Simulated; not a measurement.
Crystal: NiI2.

```
I Ni
1.0
     1.94600    1.12352    6.54467
    -1.94600    1.12352    6.54467
     0.00000   -2.24705    6.54467
I Ni
2 1
Direct
  0.75000 0.75000 0.75000
  0.25000 0.25000 0.25000
  0.00000 0.00000 0.00000
```

Program: an electronic-structure code. Alike in all runs: potentials or basis built-in PAW; spin collinear, ferromagnetic start; cell as given; smearing fermi-dirac 0.05 eV. Hardware: 2 threads of Arm Neoverse V1, on a shared host.

Question: Order these runs on this cell by their wall time, lowest first.
A. task band structure; level r2SCAN0; k mesh 4 × 4 × 4; cutoff (eV) 500; points for each segment of the path 4; mesh quality coarse
B. task projected density of states; level PBEsol+U; U Ni d U = 6 eV; k mesh 8 × 8 × 8; cutoff (eV) 420; hubbard projectors ortho-atomic (the default); double counting fll (the default); mesh quality not flagged
C. task projected density of states; level PBEsol+U; U Ni d U = 4 eV; k mesh 8 × 8 × 8; cutoff (eV) 420; hubbard projectors ortho-atomic (the default); double counting fll (the default); mesh quality not flagged

Answer: C (48 s), B (99 s), A (970 s).

Caveats: some runs use coarse meshes; the magnetic or orbital state may not be the lowest; spin-orbit coupling is left out, which moves the levels of the heavy elements; the density of states is complete only up to the lowest level of the last band computed (some runs).

Not every run made on this cell is shown here.
